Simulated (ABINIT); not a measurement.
Runs of ABINIT 10.8.3 (patched build) on ZrO2. It takes space group Fm-3m (No. 225, cubic). The conventional cell has a = 5.090 Å, b = 5.090 Å, c = 5.090 Å, α = 90.00°, β = 90.00°, γ = 90.00°. Zr (site symmetry m-3m) is surrounded by 8 O at 2.20 Å. O (site symmetry -43m) is surrounded by 4 Zr at 2.20 Å. Measurements of this composition are mostly on another form, of space group No. 14.

```csv
potentials or basis,cutoff (eV),gap on the mesh (eV),pressure (GPa)
PseudoDojo NC SR PBE v0.5 standard,1143,(b),3.3
PseudoDojo NC SR PBE v0.5 stringent,1252,3.41,3.5
SPMS NC PBE v1.0,1088,3.39,(a)
unnamed-code NC PBE,1252,3.41,3.6
PseudoDojo NC SR PBE v0.4 stringent,1252,3.41,3.5
```

Alike in all rows: task single point; level PBE; no spin polarisation; cell as given; k mesh 9 × 9 × 9; smearing fermi-dirac 0.05 eV.

Task: Fill in the values left out.

Result: (a) 4.4; (b) 3.42.

Caveats: an odd mesh through Γ misses points on the zone boundary, where band edges often lie.

A k mesh can miss the band edges, and the runs leave out spin-orbit coupling on Zr.

Timing: 5 timed runs behind this (PBE single point; inputs of 3 atoms) took 52 to 74 s of wall time each (median 71 s), on one thread of Arm Neoverse V2. Launch command: `abinit run.abi > log 2>&1`. The hosts were shared with other jobs.
